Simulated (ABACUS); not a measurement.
# Cu: single point with LDA

The system is Cu.

```
Cu
1.0
    -1.80750    0.00000    1.80750
     0.00000    1.80750    1.80750
    -1.80750    1.80750    0.00000
Cu
1
Direct
  0.00000 0.00000 0.00000
```

- Program: ABACUS 3.10.1
- Task: single point
- Functional: LDA
- Potentials or basis: PseudoDojo NC SR 0.4.1 LDA stringent
- Cutoff: 1537 eV
- Density cutoff: 6150 eV
- Basis: plane waves
- k mesh: 10 × 10 × 10
- Occupations: fermi-dirac, width 0.05 eV
- Spin: no spin polarisation
- Radial cutoff of the potentials (pseudo_rcut): 10 bohr
- SCF threshold on the density: 1e-08
- Max SCF steps: 100
- Eigensolver: dav
- Mixing: broyden
- Mixing share: 0.7
- Symmetry key: 1

```yaml
Band_gap_on_the_k_mesh: none (metal or under the smearing width)
```

Levels at points of the mesh, in eV from the Fermi level:
```tsv
k point	band 6	band 7	band 8	band 9	band 10	band 11	band 12	band 13	band 14	band 15
(0.00, 0.00, 0.00)	-2.93	-2.93	-2.93	-2.07	-2.07	22.84	25.21	25.21	25.21	27.71
(0.50, 0.50, 0.50)	-2.95	-2.95	-1.49	-1.49	-0.95	3.80	21.33	21.95	21.95	25.14
(0.50, 0.50, 0.00)	-4.35	-1.50	-1.35	-1.35	1.51	7.18	13.03	13.03	17.75	20.27
```

It took 5.3 s on 4 MPI ranks on Intel(R) Xeon(R) 6975P-C (Granite Rapids), with other jobs on the host, peak memory 0.28 GiB a rank.
